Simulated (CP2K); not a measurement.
# SnS (Cmcm) in CP2K: reference runs, part 2 of 2

CP2K 2026.2. The steps go on from the part before.

**3. Single point, PBE (atoms moved at random, drawn with an rms of 0.05 Å)**

Input file sns_scf.inp:

```
&GLOBAL
  PROJECT sns_scf
  RUN_TYPE ENERGY_FORCE
  PRINT_LEVEL LOW
&END GLOBAL
&FORCE_EVAL
  METHOD QS
  STRESS_TENSOR ANALYTICAL
  &DFT
    BASIS_SET_FILE_NAME BASIS_MOLOPT_UZH
    POTENTIAL_FILE_NAME POTENTIAL_UZH
    &MGRID
      CUTOFF 450
      REL_CUTOFF 60
      NGRIDS 5
    &END MGRID
    &QS
      METHOD GPW
      EPS_DEFAULT 1.0E-10
    &END QS
    &KPOINTS
      SCHEME MONKHORST-PACK 7 7 7
      GAMMA_CENTERED T
      SYMMETRY T
      SYMMETRY_BACKEND SPGLIB
    &END KPOINTS
    &SCF
      SCF_GUESS ATOMIC
      EPS_SCF 1.0E-6
      MAX_SCF 100
      ADDED_MOS 14
      CHOLESKY OFF
      EPS_EIGVAL 1.0E-7
      &DIAGONALIZATION ON
        ALGORITHM STANDARD
      &END DIAGONALIZATION
      &MIXING ON
        METHOD BROYDEN_MIXING
        ALPHA 0.4
        BETA 1.5
        NBUFFER 8
      &END MIXING
      &SMEAR ON
        METHOD FERMI_DIRAC
        ELECTRONIC_TEMPERATURE [K] 580.226
      &END SMEAR
    &END SCF
    &XC
      &XC_FUNCTIONAL
        &GGA_X_PBE
        &END GGA_X_PBE
        &GGA_C_PBE
        &END GGA_C_PBE
      &END XC_FUNCTIONAL
    &END XC
    &PRINT
      &KPOINTS ON
      &END KPOINTS
      &MULLIKEN ON
      &END MULLIKEN
      &MO ON
        ENERGIES T
        OCCUPATION_NUMBERS T
        &EACH
          QS_SCF 0
        &END EACH
        ADD_LAST NUMERIC
      &END MO
      &LOWDIN ON
      &END LOWDIN
      &HIRSHFELD ON
        SHAPE_FUNCTION DENSITY
      &END HIRSHFELD
    &END PRINT
  &END DFT
  &SUBSYS
    &CELL
      ABC 6.1032021104 6.1032021104 4.1770000000
      ALPHA_BETA_GAMMA 90.0000000000 90.0000000000 140.2679874201
      PERIODIC XYZ
    &END CELL
    &COORD
      SCALED
      Sn  0.1282810000 0.8852540000 0.7494370000
      Sn  0.8740710000 0.1100710000 0.2550750000
      S   0.3538710000 0.6596600000 0.7492820000
      S   0.6523170000 0.3539760000 0.2514830000
    &END COORD
    &KIND Sn
      BASIS_SET TZVP-MOLOPT-PBE-GTH-q4
      POTENTIAL GTH-PBE-q4
    &END KIND
    &KIND S
      BASIS_SET TZVP-MOLOPT-PBE-GTH-q6
      POTENTIAL GTH-PBE-q6
    &END KIND
    &PRINT
      &ATOMIC_COORDINATES ON
      &END ATOMIC_COORDINATES
      &CELL ON
      &END CELL
    &END PRINT
  &END SUBSYS
  &PRINT
    &FORCES ON
    &END FORCES
    &STRESS_TENSOR ON
    &END STRESS_TENSOR
  &END PRINT
&END FORCE_EVAL
```

Potentials or basis: POTENTIAL_UZH Sn GTH-PBE-q4, S GTH-PBE-q6; TZVP-MOLOPT-PBE-GTH basis.

Run with:

```console
$ OMP_NUM_THREADS=1 cp2k.psmp -i sns_scf.inp -o sns_scf.out
```

sns_scf.out:

```text

 CP2K| version string:                                       CP2K version 2026.2
 CP2K| Input file name                                               sns_scf.inp

 GLOBAL| Force Environment number                                              1
 GLOBAL| Basis set file name                                    BASIS_MOLOPT_UZH
 GLOBAL| Potential file name                                       POTENTIAL_UZH
 GLOBAL| MM Potential file name                                     MM_POTENTIAL
 GLOBAL| Coordinate file name                                      __STD_INPUT__
 GLOBAL| Method name                                                        CP2K
 GLOBAL| Project name                                                    sns_scf
 GLOBAL| Run type                                                   ENERGY_FORCE
 GLOBAL| FFT library                                                       FFTW3
[... 8 lines left out ...]
 GLOBAL| CPU model name                                                  UNKNOWN

 CELL| Volume [angstrom^3]:                                            99.452365
 CELL| Vector a [angstrom]:       6.103     0.000     0.000   |a| =     6.103202
[... 627 lines left out ...]
       4     S        2          6.200301                             -0.200301
 # Total charge                             20.000000                  0.000000

 ENERGY| Total FORCE_EVAL ( QS ) energy [hartree]            -27.467875975599821

 FORCES| Atomic forces [hartree/bohr]
 FORCES|   Atom     x               y               z               |f|
 FORCES|      1  3.03015285E-03 -8.64662587E-04  2.54782277E-04   3.16138920E-03
 FORCES|      2 -8.79713610E-03  2.75807596E-03 -2.95554291E-05   9.21940671E-03
 FORCES|      3  3.98415793E-03 -1.62839794E-03  1.23110247E-04   4.30585071E-03
 FORCES|      4  1.78395005E-03 -2.64780118E-04 -3.49351901E-04   1.83701743E-03
 FORCES| Sum     1.12471766E-06  2.35312476E-07 -1.01480691E-06
 FORCES| Total atomic force                                       1.53303452E-06

 STRESS| Analytical stress tensor [bar]
 STRESS|                        x                   y                   z
 STRESS|      x        7.84221490207E+03  -6.16282444628E+03   4.46119487151E+02
 STRESS|      y       -6.16282444628E+03  -8.37059546443E+03  -3.93698145317E+02
 STRESS|      z        4.46119487151E+02  -3.93698145317E+02  -8.76603271249E+03
 STRESS| 1/3 Trace                                            -3.09813775828E+03
 STRESS| Determinant                                           9.10990240834E+11

 STRESS| Eigenvectors and eigenvalues of the analytical stress tensor [bar]
 STRESS|                        1                   2                   3
 STRESS| Eigenvalues  -1.04785556102E+04  -8.75079135585E+03   9.93493369124E+03
 STRESS|      x           0.312981648410     -0.070572622499      0.947133566458
 STRESS|      y           0.940172093181     -0.118313628520     -0.319496980438
 STRESS|      z           0.134606548730      0.990465239299      0.029320415733
```

What came out:

```
Free energy            : -747.4389 eV
Pressure               : -0.3 GPa
Largest force          : 0.474 eV/Å
Band gap on the k mesh : 0.84 eV, indirect (least direct gap 0.95 eV)
Mulliken charges       : Sn +0.66, +0.67; S -0.66 e
Hirshfeld charges      : Sn +0.23, +0.24; S -0.23, -0.24 e
```

Forces on the atoms (eV/Å):
```
Sn   0.156 -0.044  0.013
Sn  -0.452  0.142 -0.002
S    0.205 -0.084  0.006
S    0.092 -0.014 -0.018
```

Caveat: Mulliken charges move with the basis; spin-orbit coupling is left out, which moves the levels of the heavy elements; an odd mesh through Γ misses points on the zone boundary, where band edges often lie; the cell was measured hot, at 905 K; the basis of atomic orbitals isn't converged, which shifts pressures, moduli and gaps.
